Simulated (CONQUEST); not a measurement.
ZnSO4:

```
CELL_PARAMETERS angstrom
5.47697 0.00000 0.00000
0.00000 5.47697 0.00000
0.00000 0.00000 7.74561
ATOMIC_POSITIONS crystal
Zn 0.00000 0.50000 0.25000
Zn 0.50000 0.00000 0.75000
S 0.00000 0.00000 0.00000
S 0.50000 0.50000 0.50000
O 0.00000 0.21659 0.10829
O 0.50000 0.71659 0.60829
O 0.00000 0.78341 0.10829
O 0.50000 0.28341 0.60829
O 0.28341 0.50000 0.39171
O 0.78341 0.00000 0.89171
O 0.21659 0.00000 0.89171
O 0.71659 0.50000 0.39171
```

The cell comes from a database or a generator and needn't be the stable form of this composition.

- Program: CONQUEST 1.3
- Task: single point
- Functional: PBE
- Potentials or basis: PseudoDojo NC PBE, DZP, grid cutoff 150 Ha
- k mesh: 5 × 5 × 4
- Occupations: fermi-dirac, width 0.05 eV
- Spin: no spin polarisation

On this cell: pressure 8.1 GPa; largest force 1.496 eV/Å; band gap on the k mesh 4.93 eV.

The same run follows on a disturbed copy (atoms moved at random, drawn with an rms of 0.05 Å):

```
Zn S O
1.0
     5.47697    0.00000    0.00000
     0.00000    5.47697    0.00000
     0.00000    0.00000    7.74561
Zn S O
2 2 8
Direct
  0.00290 0.50282 0.25037
  0.50290 0.00282 0.75037
  0.00504 0.99512 0.99973
  0.50504 0.49512 0.49973
  0.00028 0.21613 0.11656
  0.50028 0.71613 0.61656
  0.00423 0.78028 0.10948
  0.50423 0.28028 0.60948
  0.27515 0.49808 0.39302
  0.77515 0.99808 0.89302
  0.21349 0.00633 0.89598
  0.71349 0.50633 0.39598
```

**Question.** What changes?

**Answer.** The energy moves by +32.7 meV/atom; pressure 7.4 GPa; largest force 6.121 eV/Å; band gap on the k mesh 4.66 eV.

Forces on the atoms (eV/Å):
```
Zn  -0.315 -0.310 -0.055
Zn  -0.315 -0.310 -0.055
S   -4.975  2.463  2.578
S   -4.975  2.463  2.578
O   -0.131 -1.112 -0.818
O   -0.131 -1.112 -0.818
O    0.016 -0.994  0.419
O    0.016 -0.994  0.419
O    1.436 -0.117  0.958
O    1.436 -0.117  0.958
O    3.969  0.071 -3.079
O    3.969  0.071 -3.079
```

Caveats: the box holds several primitive cells, so bands are folded and the points are those of the box's own zone; an odd mesh through Γ misses points on the zone boundary, where band edges often lie; the basis of atomic orbitals isn't converged, which shifts pressures, moduli and gaps; the run breaks the cell's symmetry a little (some runs); forces of over 1 eV/Å show positions far from the minimum, so gaps and moduli don't describe the material at rest (some runs).

Timing: of two timed runs behind this (PBE single point), the shorter needed 88 s of wall time and the longer 1.8 min, on one thread of Intel Xeon Platinum 8488C (Sapphire Rapids). Launch command: `OMP_NUM_THREADS=1 Conquest`. The hosts were shared with other jobs.
